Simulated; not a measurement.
**Run on EuAs (P-6m2) — start Eu1↑ Eu2↓; spin–orbit coupling, moments along [001]**

Theory: DFT, PBE, PAW with the program's default frozen-core files, fully relativistic files with spin-orbit coupling.

Command: `dft run input.yaml --threads 2 --pin off --max-ram 6144MiB --backend cpu --events-out ev --progress --plain --runs-dir out`

```yaml
crystal:
  lattice:
    - [4.6189257799, 0.0, 0.0]
    - [-2.30946289, 4.0001070636, 0.0]
    - [0.0, 0.0, 6.209006]
  atoms:
    - { symbol: Eu, position: [0.0, 0.0, 0.5], spin: 6.6, spin_axis: [0.0, 0.0, 1.0] }
    - { symbol: Eu, position: [0.3333333333, 0.6666666667, 0.0], spin: 6.6, spin_axis: [0.0, 0.0, -1.0] }
    - { symbol: As, position: [0.6666666667, 0.3333333333, 0.7537] }
    - { symbol: As, position: [0.6666666667, 0.3333333333, 0.2463] }
magnetization:
  noncollinear: true
  spin_orbit: true
kpoints:
  mp_grid: { grid: [8, 8, 5] }
scf:
  occupations: { method: fermi_dirac, width: 0.1 }
  convergence: { dr2_threshold: 1.0e-09 }
  max_iter: 120
  lower_state_search: "off"
hamiltonian:
  xc: pbe
  pseudopotentials: { kind: paw_fr }
output:
  eigenvalues: false
  hubbard: { sites: [{ species: Eu, l: f }] }
```

Output:

```
settings of this run that can trade accuracy for cost: output.eigenvalues: false. Do not mix this run's numbers with those of runs without the same settings; the input reference describes each key
Eu: projections on atomic orbitals take those of the free atom [Kr 4d10] 4f7 5s2 5p6 5d0 6s2, of charge +0.00 (hamiltonian.pseudopotentials.projection_atoms); the dataset's partial waves leave at most 9.9e-4 of an orbital's norm unspanned inside its sphere
band count auto-derived: 90, from the close of a first SCF at 78 (N_el = 64.0; filled up to band 64; 78 by the electrons, moments and atoms)
Engine: dft
Pseudopotentials: kind: paw_fr
Pseudopotential: Eu, paw_fr, valence charge 17, recommended cutoff 420 eV (normal), Eu.paw#standard-fr
Pseudopotential: As, paw_fr, valence charge 15, recommended cutoff 420 eV (normal), As.paw#standard-fr
Functional definition: PBE
  parameter kappa = 0.804
  parameter beta = 0.06672455060314922
  exchange = pbe_x(kappa = kappa, mu = beta*pi^2/3)
  correlation = pbe_c(beta = beta)
Crystal: 4 atoms, lattice volume = 114.719 Å³
Basis set: ecut = 420 eV, 2247 PW (Γ)
Bands: 78, of which v1, the nominal top of the filled ones, is band 64 counted from 1 (63 counted from 0)
Symmetry: 6 space group operations + 6 with time reversal
Magnetic group: BNS 187.213 (UNI 1443), of the structure as read, at distance tolerance 4.9e-5 Å
k-points: 45 of 320 (time reversal used)
Projection manifold: j_resolved (fully-relativistic pseudo-atomic orbitals)
Non-local potential: Eu, projectors of the file, l = 0: 3, l = 1: 4, l = 2: 4, l = 3: 6
Non-local potential: As, projectors of the file, l = 0: 2, l = 1: 4, l = 2: 6, l = 3: 2
PAW form: soft (Blöchl's): semilocal exchange-correlation on the pseudo side does not see the compensation charge
PAW one-centre angular grid: Eu, 590 points (default); XC on 64 Gauss nodes
PAW one-centre angular grid: As, 590 points (default); XC on 64 Gauss nodes
Initial density: superposition of atomic densities (chi_scale 0.1, normalization cell)
Starting moments: Σ|m| = 13.2 μB on 2 of 4 sites
Initial wavefunctions: pseudopotential atomic-orbital guess
Functional: x = pbe(κ = 0.804, μ = 0.2195149727645171), c = pbe(β = 0.06672455060314922)
SCF iter   1: F=—  HF=-27264.614471 eV  |F-HF|=—  |Δ(HF+E_count)|=         —  Δρ=4.64e-1  dr2=4.16e0  dr2_m=5.65e1  ethr=3.10e-3  |M|=1.72e-2 ∫|m|=1.41e1 μB  |m|>n=0.0e0 m-floor=0.0e0 τ_xc=1.3e-14 mc-row=0.0e0  β_m=1.00  ⟨swp⟩=5.3  Hψ=14696  notcnv=0
preconditioner: auto → Kerker (q_TF=auto, 2.475 Å⁻¹)  [metal: Δε(μ)=0.111 eV  Ē_g=7.626 eV  σ=0.100 eV  W_gap=0.27  n_scr=22 (ndim 8)  ℏωp=20.8 eV  f_vac=0.000  D(μ)=2.47/eV (n_scr^D=20)]
spin=Noncollinear: Kerker preconditioning applied to the charge; magnetization (m_x, m_y, m_z) channels mix plain (no charge-response kernel on spin).
[...]
  site 0: m = (+0.0000, -0.0000, +6.5744) μB, |m| = 6.5744 μB  (R = 1.28 Å)
  site 1: m = (+0.0000, +0.0000, -6.5614) μB, |m| = 6.5614 μB  (R = 1.27 Å)
  site 2: m = (+0.0000, -0.0000, +0.0019) μB, |m| = 0.0019 μB  (R = 1.26 Å)
  site 3: m = (-0.0000, +0.0000, +0.0019) μB, |m| = 0.0019 μB  (R = 1.26 Å)
Free energy (F): -27268.886901 eV
Harris-Foulkes:  -27268.886901 eV  (|F-HF|=2.55e-11)
Internal energy: -27268.656164 eV  (E = F + TS)
E sigma→0 (E₀):  -27268.771533 eV
Entropy (-TS):   -0.230737 eV (-57.684 meV/atom)
Fermi energy:    10.246820 eV
--- Per-component energies (eV) ---
  E_band       = -492.428654
  E_kinetic    = 918.928893
  E_local      = -7563.215673  (includes V_loc(G=0)·N_el)
  E_nonlocal   = -415.031190
  E_hartree    = 3552.299057
  E_xc         = -518.764566
  E_vxc        = -571.848928  (∫ρ·V_xc dr)
  E_paw        = -16453.446439  (= ΣΔE_a)
  E_vpaw       = 34.140495  (= ΣTr[D̂ρ^β])
  E_aug_tail   = 0.000017  (compensation charges beyond the density's cutoff)
  E_ewald      = -6789.426263
  E_smearing   = -0.230737  (= −TS)
  E_closure    = -0.000000  (closes the sum)
  Σ components = -27268.886901   (vs F -27268.886901, Δ=0.00e0)
--- Occupation matrices: 2 shells (Löwdin-built; ε = 2.00e-2, provisional) ---
  Eu0 f_4F: site group D3h (-6m2)
  Eu0 f_4F spinor Tr n = 6.6956  λ = 0.003 0.004 0.004 0.004 0.005 0.007 0.007 0.887 0.895 0.952 0.963 0.985 0.988 0.994  [7× xz2 0.14 E1/2(0.43) | 2× x(x2-3y2) 0.25 E1/2(1.00) | 2× z3 0.50 E5/2(0.50) | 3× y(3x2-y2) 0.17 E1/2(0.33)]
  Eu1 f_4F: site group D3h (-6m2)
  Eu1 f_4F spinor Tr n = 6.6898  λ = 0.003 0.004 0.004 0.004 0.005 0.007 0.008 0.886 0.890 0.955 0.957 0.986 0.987 0.994  [7× xz2 0.14 E1/2(0.43) | 2× x(x2-3y2) 0.25 E1/2(1.00) | 2× z3 0.50 E5/2(0.50) | 3× y(3x2-y2) 0.17 E1/2(0.33)]
  Tr n, λ and their labels are of the run-group-symmetrised matrices; stabiliser: 12 of 24 elements of G0×{1,Θ} (closed), max defect 5.3e-15 at τ = 4.2e-3
settings of this run that can trade accuracy for cost: output.eigenvalues: false. Do not mix this run's numbers with those of runs without the same settings; the input reference describes each key
```

Site moments (μB): Eu1 (0.00, 0.00, 6.57); Eu2 (0.00, 0.00, -6.56); As3 (0.00, 0.00, 0.00); As4 (0.00, 0.00, 0.00). Cell moment 0.02 μB.

Without U a semilocal functional puts the f levels too near the Fermi level, which can change moments and the order of magnetic states; site and cell moments are spin moments. The runs typed with the search for lower states off end where their start leads. With open f shells a run can end in a state that isn't the lowest. None of this fixes the real material's magnetic order: only patterns that fit the cell were computed, without spin fluctuations and on one mesh and smearing, with a functional that can overstate moments.

It took 3.2 min on 2 threads of Arm Neoverse V2, with other jobs on the host, peak memory 1.3 GiB.
